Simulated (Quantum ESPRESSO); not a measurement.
Al: equation of state with BP86+D4

The system is Al.

```
Al
1.0
     0.00000    2.02481    2.02481
     2.02481    0.00000    2.02481
     2.02481    2.02481    0.00000
Al
1
Direct
  0.00000 0.00000 0.00000
```

```yaml
Program: Quantum ESPRESSO 7.5
Task: equation of state
Functional: BP86
Dispersion: D4
Potentials_or_basis: PseudoDojo 0.4.1 SR PBE standard
Cutoff: 544 eV
Density_cutoff: 2177 eV
k_mesh: 11 × 11 × 11
Occupations: fermi-dirac, width 0.05 eV
Spin: no spin polarisation
```

```json
{
  "Equilibrium volume": "15.56 Å³/atom (rough: see the caveat)",
  "Bulk modulus": "89 GPa (rough)"
}
```

Energy against volume, from the lowest point:
```tsv
volume (Å³/atom)	energy (meV/atom)
15.607	0.00
15.939	2.38
16.271	8.19
16.603	17.06
16.935	28.65
17.267	42.66
17.599	58.77
```

It took 24 s on 1 thread of Arm Neoverse V1, with other jobs on the host, peak memory 0.08 GiB.

Caveat: the potentials were made for another functional, which shifts forces and pressure; the minimum lies near or beyond the end of the volumes run.
